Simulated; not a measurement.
## ZrSiS, space group P4/nmm: a conversion between chain and input file, step by step

Computed with the Python package of the program (0.2.0).

The script reads `zrsis.vasp`:
```text
ZrSiS
1.0
   3.54400000    0.00000000    0.00000000
   0.00000000    3.54400000    0.00000000
   0.00000000    0.00000000    8.05500000
Zr Si S
2 2 2
Direct
   0.00000000    0.50000000    0.27250000
   0.50000000    0.00000000    0.72750000
   0.00000000    0.00000000    0.00000000
   0.50000000    0.50000000    0.00000000
   0.00000000    0.50000000    0.62200000
   0.50000000    0.00000000    0.37800000
```

Typed at the interpreter:
```pycon
>>> from pathlib import Path
>>> import dft as az
>>> from ase.io import read
>>> atoms = read("zrsis.vasp", format="vasp")
>>> cell = az.Crystal.from_ase(atoms)
>>> cell.resolved().tree()["lattice"]
((3.544, 0.0, 0.0), (0.0, 3.544, 0.0), (0.0, 0.0, 8.055))
>>> setup = (
...     cell.calculation()
...     .kpoints(mesh=(6, 6, 3))
...     .occupations("Marzari-Vanderbilt", width=0.15)
...     .basis(35 * az.Ry)
...     .scf(tolerance=1e-08)
...     .functional(az.Functional.LDA)
... )
>>> Path("written.yaml").write_text(setup.to_yaml())
592
>>> back = az.Calculation.from_yaml("written.yaml")
>>> print(back.to_python())
(
    az.Lattice.of(((3.544, 0.0, 0.0), (0.0, 3.544, 0.0), (0.0, 0.0, 8.055)))
    .atom("Zr", (0.0, 0.5, 0.2725))
    .atom("Zr", (0.5, 0.0, 0.7275))
    .atom("Si", (0.0, 0.0, 0.0))
    .atom("Si", (0.5, 0.5, 0.0))
    .atom("S", (0.0, 0.5, 0.622))
    .atom("S", (0.5, 0.0, 0.378))
    .calculation()
    .basis(cutoff=476.19925930478996)
    .kpoints(6, 6, 3)
    .functional("lda")
    .scf(tolerance=1e-08)
    .occupations(method="cold", width=0.15)
)
>>> print("same input:", back.to_yaml() == setup.to_yaml())
same input: True
```

File `written.yaml` afterwards:
```yaml
crystal:
  lattice:
    - [3.544, 0.0, 0.0]
    - [0.0, 3.544, 0.0]
    - [0.0, 0.0, 8.055]
  atoms:
    - { symbol: Zr, position: [0.0, 0.5, 0.2725] }
    - { symbol: Zr, position: [0.5, 0.0, 0.7275] }
    - { symbol: Si, position: [0.0, 0.0, 0.0] }
    - { symbol: Si, position: [0.5, 0.5, 0.0] }
    - { symbol: S, position: [0.0, 0.5, 0.622] }
    - { symbol: S, position: [0.5, 0.0, 0.378] }
basis:
  ecutwfc: 476.19925930478996
kpoints:
  mp_grid:
    grid: [6, 6, 3]
hamiltonian:
  xc: lda
scf:
  convergence:
    dr2_threshold: 1.0e-08
  occupations:
    method: cold
    width: 0.15
```

The input is only written out: it wasn't run, and its settings aren't tested.

Time and hardware: the run behind this (6 atoms in its input) needed 0.6 s on one thread of Arm Neoverse V2. The host was shared with other jobs. The program was a development build.
